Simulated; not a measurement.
## Calculated ⁸¹Br NMR of the central transition for H4BrN

Cell: a structure deposited in the COD, taken as it stands.

Space group P4/nmm:1 (No. 129); a = 5.8260, c = 4.1360 Å.

| site | Wyckoff | site symmetry | x | y | z |
| --- | --- | --- | --- | --- | --- |
| H | 8i | .m. | 0.0000 | 0.1470 | 0.1470 |
| Br | 2c | 4mm | 0.0000 | 0.5000 | 0.4700 |
| N | 2a | -4m2 | 0.0000 | 0.0000 | 0.0000 |

One atom of each set is listed.

All values are calculated (DFT, PBE, plane waves and PAW, scalar-relativistic, 420 eV cutoff, Γ-centred 5×5×7 k-points, Fermi–Dirac smearing 0.02 eV), not measured.

⁸¹Br has I = 3/2 and Q = 257.9 mb (Pyykkö 2018); at 28.2 T its Larmor frequency is ν₀ = 325.4 MHz. Only the quadrupole interaction is simulated: positions count from each site's isotropic chemical shift, and J coupling is left out, as are shift anisotropy and dipolar coupling, which fast spinning averages.

(1) Give C_Q, η, the quadrupolar product P_Q = |C_Q|(1 + η²/3)^½, the second-order isotropic shift and the breadth of the pattern (fast magic-angle spinning) for each Br site.

## Answers

(1) 

```csv
site,first shell,C_Q (MHz),η,P_Q (MHz),δ_QIS (ppm),breadth (kHz)
Br,4 H at 2.45 Å; also 8 N at 3.50–3.65 Å,-9.74,0.00,9.74,-22.4,15.6
```

δ_QIS = −(ν_Q²/30ν₀²)[I(I+1) − 3/4](1 + η²/3) × 10⁶ ppm with ν_Q = 3|C_Q|/[2I(2I−1)]; it falls as 1/B₀² in ppm, and the breadth as 1/B₀ in kHz.

An axis of threefold or higher order runs through Br, so V_zz lies along it and η is zero.

The largest force is 0.3 eV/Å, so the atoms aren't at the calculated equilibrium and relaxing them would move these values.

Timing: the run behind this (12 atoms in its input) took 7.2 s of wall time on one thread of Arm Neoverse V1. The command was `dft run input.yaml --threads 1 --pin off --max-ram 2560MiB --backend cpu --events-out ev --progress --plain --runs-dir out`. The host was shared, and the program was a development build.
